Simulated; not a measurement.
**Bi2Se3: stiffness from a series of strains**

```xyz
5
Lattice="2.0715 1.1960 9.5453 -2.0715 1.1960 9.5453 0.0000 -2.3920 9.5453" Properties=species:S:1:pos:R:3 pbc="T T T"
Bi    0.0000    0.0000   11.4773
Bi    0.0000    0.0000   17.1587
Se    0.0000    0.0000    0.0000
Se    0.0000    0.0000    6.0622
Se    0.0000    0.0000   22.5738
```

Atom numbers follow the list: Bi1, Bi2, Se3, Se4, Se5.

The conventional cell has a = 4.143 Å, b = 4.143 Å, c = 28.636 Å, α = 90.00°, β = 90.00°, γ = 120.00°. Bi (atom 1) has 6 Se at 2.85 to 3.07 Å as nearest neighbours. Se (atom 3) is surrounded by 6 Bi at 3.07 Å. Se (atom 4) is surrounded by 3 Bi at 2.85 Å.

The cell is COD entry 9011965, as deposited and not checked against the literature; nothing was relaxed.

No spin–orbit coupling, which matters for the heavy atoms here.

Theory: DFT, PBEsol, all-electron LAPW, scalar-relativistic.

Settings: a Γ-centred 6×6×6 k mesh, Fermi–Dirac smearing of 0.03 eV, basis error target 0.5 meV/atom, no spin polarisation.

The strain is applied along the Cartesian axes of the cell as listed (γ is the engineering shear, twice εxy = εyz = εzx). Fractional coordinates are held (clamped ions).

σ is the change of stress from the unstrained cell, whose pressure is -0.33 GPa (positive in compression); in σ tension is positive, so slopes are stress–strain coefficients at that pressure.

Only quantities that a quadratic follows smoothly over the whole series are listed; rougher ones are left out.

| γ | σxy (GPa) | σyz (GPa) |
| --- | --- | --- |
| -0.0300 | -0.29 | -1.78 |
| -0.0200 | -0.19 | -1.18 |
| -0.0100 | -0.10 | -0.58 |
| 0.0000 | 0.00 | 0.00 |
| 0.0100 | 0.10 | 0.57 |
| 0.0300 | 0.28 | 1.69 |

Question: Fit the series and read off the stiffness at zero strain.

Answer: Least-squares fits y = p0 + p1 x + p2 x² to the rows give σxy (GPa): p1 = 9.53, p2 = -6; σyz (GPa): p1 = 57.8, p2 = -50.

Question: One run, at γ = 0.0200, is withheld. Predict its row.

Answer: The fits give 0.19, 1.14; the run gave 0.19, 1.14.

Cost: 7 timed runs behind this (inputs of 5 atoms) took 1.8 to 3.6 min of wall time each (median 2.5 min), on 2 threads of Arm Neoverse V1 or Intel Xeon 6975P-C (Granite Rapids). Launch command: `dft run input.yaml --threads 2 --pin off --max-ram 8192MiB --backend cpu --events-out ev --progress --plain --runs-dir out`. The hosts were shared, and the program was a development build.
